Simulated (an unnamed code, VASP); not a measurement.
GaP: VASP beside the unnamed code

INCAR

```
ALGO     = Normal         # electronic algorithm
EDIFF    = 1E-6           # SCF threshold, eV
ENCUT    = 520            # plane-wave cutoff, eV
GGA      = PE             # functional
ISIF     = 2              # what is computed and relaxed
ISMEAR   = 0              # smearing method
LASPH    = True           # aspherical terms in the spheres
LCHARG   = False          # write CHGCAR
LREAL    = False          # projectors in reciprocal space
LWAVE    = False          # write WAVECAR
NELM     = 80             # most SCF steps
PREC     = Accurate       # precision mode
SIGMA    = 0.03           # smearing width, eV
```

The input KPOINTS:

```
k-points
0
Gamma
  8 8 4
```

POSCAR

```
GaP
1.0
    3.8417188846      0.0000000000      0.0000000000
   -1.9208594423      3.3270261483      0.0000000000
    0.0000000000      0.0000000000      6.3329327300
Ga P
2 2
Direct
    0.3333333333      0.6666666667      0.0000544900
    0.6666666667      0.3333333333      0.5000544900
    0.3333333333      0.6666666667      0.3739455100
    0.6666666667      0.3333333333      0.8739455100
```

Contents of input.yaml:

```yaml
crystal:
  lattice:
    - [3.8417188846, 0.0, 0.0]
    - [-1.9208594423, 3.3270261483, 0.0]
    - [0.0, 0.0, 6.33293273]
  atoms:
    - { symbol: Ga, position: [0.3333333333, 0.6666666667, 5.449e-05] }
    - { symbol: Ga, position: [0.6666666667, 0.3333333333, 0.50005449] }
    - { symbol: P, position: [0.3333333333, 0.6666666667, 0.37394551] }
    - { symbol: P, position: [0.6666666667, 0.3333333333, 0.87394551] }
hamiltonian:
  xc: pbe
  pseudopotentials: { kind: paw }
kpoints:
  mp_grid: { grid: [8, 8, 4] }
scf:
  occupations: { method: gaussian, width: 0.03 }
output:
  forces: true
  stress: true
  eigenvalues: true
```

Measurements of this composition are mostly on another form, of space group No. 216.

Alike in both runs: task single point; functional PBE; k mesh 8 × 8 × 4; occupations gaussian, width 0.03 eV; no spin polarisation.

```csv
,VASP,unnamed code
version,VASP 6.6.1,unnamed code
potentials or method,"VASP PAW PBE potentials, release 64 (Ga_d, P)",unnamed-code PAW
plane-wave cutoff (eV),520,420
valence electrons in the cell,36,36
```

VASP gave:

```
gap on the k mesh at the Fermi level (eV) : 1.37
least direct gap on the mesh (eV)         : 1.37
pressure (GPa)                            : 2.4
```

Problem. Which values does the unnamed code return?

Solution. gap on the k mesh at the Fermi level (eV): 1.37; least direct gap on the mesh (eV): 1.37; pressure (GPa): 2.5.

A k mesh can miss the band edges. As with any semilocal functional, this PBE gap is likely too small.

Run times:

|  | VASP | unnamed code |
| --- | --- | --- |
| wall time | not given | 3.2 s |
| run on | 1 core | 2 threads |
| processor | Intel Xeon 6975P-C (Granite Rapids) | Intel Xeon at 2.7 GHz |
| launch command | `mpirun -np 1 vasp_std > vasp.out` | `dft run input.yaml --threads 2 --pin off --max-ram 5632MiB --backend cpu --events-out ev --progress --plain --runs-dir out` |

Each time is that of a single run on a host shared with other jobs, which can slow it. A time includes anything else that the run computed. The unnamed code was a development build. These times show the scale of the cost.
